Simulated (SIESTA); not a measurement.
Mn2FeWO6:

```
W Fe Mn O
1.0
     2.67615    1.54508    4.74756
    -2.67615    1.54508    4.74756
     0.00000   -3.09015    4.74756
W Fe Mn O
1 1 2 6
Direct
  0.99363 0.99363 0.99363
  0.49989 0.49989 0.49989
  0.28000 0.28000 0.28000
  0.78189 0.78189 0.78189
  0.11079 0.34876 0.73623
  0.73623 0.11079 0.34876
  0.34876 0.73623 0.11079
  0.20896 0.87317 0.63054
  0.63054 0.20896 0.87317
  0.87317 0.63054 0.20896
```

The cell comes from a database or a generator and needn't be the stable form of this composition.

| Item | Value |
| --- | --- |
| Program | SIESTA 5.4.2 |
| Task | single point |
| Functional | PBEsol |
| Potentials or basis | PseudoDojo 0.4 standard (PBEsol files) |
| Basis | DZP (energy shift 0.003 Ry; two zetas on semicore shells) |
| Grid cutoff | 800 Ry |
| Energy shift | 0.003 Ry |
| k mesh | 6 × 6 × 6 |
| Occupations | fermi-dirac, width 0.05 eV |
| Spin | collinear spin, ferromagnetic start |
| Starting moments | [0.0, 3.0, 4.0, 4.0, 0.0, 0.0, 0.0, 0.0, 0.0, 0.0] μB |

On this cell: pressure -9.4 GPa; largest force 0.462 eV/Å; net moment 14.00 μB per cell; site moments W +0.01; Fe +3.81; Mn +4.76, +4.72; O +0.09, +0.14 μB; band gap on the k mesh none (metal or under the smearing width).

The same run follows on a disturbed copy (atoms moved at random, drawn with an rms of 0.05 Å):

```
CELL_PARAMETERS angstrom
2.67615 1.54508 4.74756
-2.67615 1.54508 4.74756
0.00000 -3.09015 4.74756
ATOMIC_POSITIONS crystal
W 0.98689 0.99759 0.99136
Fe 0.49442 0.49895 0.49889
Mn 0.28172 0.29297 0.27727
Mn 0.77351 0.78230 0.78699
O 0.11456 0.35978 0.72699
O 0.73085 0.11574 0.34341
O 0.34645 0.73047 0.10962
O 0.20498 0.86871 0.63634
O 0.62987 0.20727 0.87312
O 0.86349 0.64020 0.21082
```

Q: What changes?

A: The energy (extrapolated to zero smearing) moves by +7.1 meV/atom; pressure -9.2 GPa; largest force 0.853 eV/Å; net moment 14.00 μB per cell; site moments W -0.00; Fe +3.81; Mn +4.76, +4.73; O +0.11, +0.09, +0.10, +0.14, +0.13 μB; band gap on the k mesh none (metal or under the smearing width).

Forces on the atoms (eV/Å):
```
W    0.278  0.506  0.628
Fe  -0.134  0.008  0.124
Mn   0.008 -0.271 -0.171
Mn   0.078  0.115 -0.043
O    0.055 -0.490 -0.387
O   -0.084 -0.348  0.390
O    0.033  0.188  0.192
O   -0.024  0.485 -0.108
O   -0.473  0.204 -0.309
O    0.264 -0.396 -0.316
```

Stress tensor (GPa, compression positive):
```
 -8.89   0.38   0.35
  0.38 -10.09  -1.17
  0.35  -1.17  -8.72
```

Caveats: short orbitals over semicore shells can move pressures by several GPa; the basis of atomic orbitals isn't converged, which shifts pressures, moduli and gaps; semilocal functionals often make such compounds metallic where correlation or magnetic order opens a gap, which also shifts bond lengths; only a ferromagnetic start was run, and an antiferromagnetic order may lie lower in energy.

Of two timed runs behind this (PBEsol single point; inputs of 10 atoms), the shorter took 8.5 min of wall time and the longer 9 min, on one thread of Arm Neoverse V2. Launch command: `siesta < Mn2FeWO6.fdf > Mn2FeWO6.out 2>&1`. The hosts were shared with other jobs, which can slow a run.
